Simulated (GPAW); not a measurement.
Input of a GPAW 26.7.0 run:

The input run.py:

```python
from ase import Atoms
from ase.filters import FrechetCellFilter
from ase.io import write
from ase.optimize import BFGS
from ase.units import GPa
from gpaw import GPAW, PW, setup_paths

setup_paths.insert(0, '.')

atoms = Atoms(['Zn', 'Zn'],
              cell=[[2.67, 0.0, 0.0],
                    [-1.335, 2.3122878281, 0.0],
                    [0.0, 0.0, 4.966]],
              scaled_positions=[[0.6666666667, 0.3333333333, 0.75],
                                [0.3333333333, 0.6666666667, 0.25]],
              pbc=True)

calc = GPAW(mode=PW(600),
            xc='PBEsol',
            kpts={'size': (8, 8, 4), 'gamma': True},
            occupations={'name': 'fermi-dirac', 'width': 0.05},
            nbands=21,
            convergence={'density': 1e-05, 'forces': 0.0001},
            maxiter=150,
            txt='gpaw.txt')
atoms.calc = calc
opt = BFGS(FrechetCellFilter(atoms, scalar_pressure=10 * GPa), trajectory='relax.traj', logfile='-')
done = opt.run(fmax=0.02, steps=60)
calc.write('gs.gpw')
write('result.traj', atoms)
print('Converged:', done)
print('Cell:', atoms.cell.cellpar().round(4))
print('Volume:', round(atoms.get_volume(), 4))
print(atoms.get_scaled_positions().round(5))
```

Potentials or basis: PAW data sets generated in the run's folder for this functional, pw.

Launch:

```bash
$ gpaw-setup -f PBEsol Zn
$ OMP_NUM_THREADS=1 python run.py
```

(1) Predict the relaxed cell.

(2) Estimate the space group after relaxing (to 0.05 Å).

(3) What does it give for the band gap on the k mesh?

## Answers

(1) a = 2.611 Å, b = 2.611 Å, c = 4.345 Å, α = 90.00°, β = 90.00°, γ = 120.00°.

(2) P6_3/mmc (No. 194).

(3) none (metal or under the smearing width).

Caveat: the real-space grid changes only in steps as the cell moves.

Cost: the PBEsol cell relaxation behind this (2 atoms in its input) took 2.6 min on one thread of Intel Xeon at 2.5 GHz (Skylake/Cascade Lake). The host was shared with other jobs.
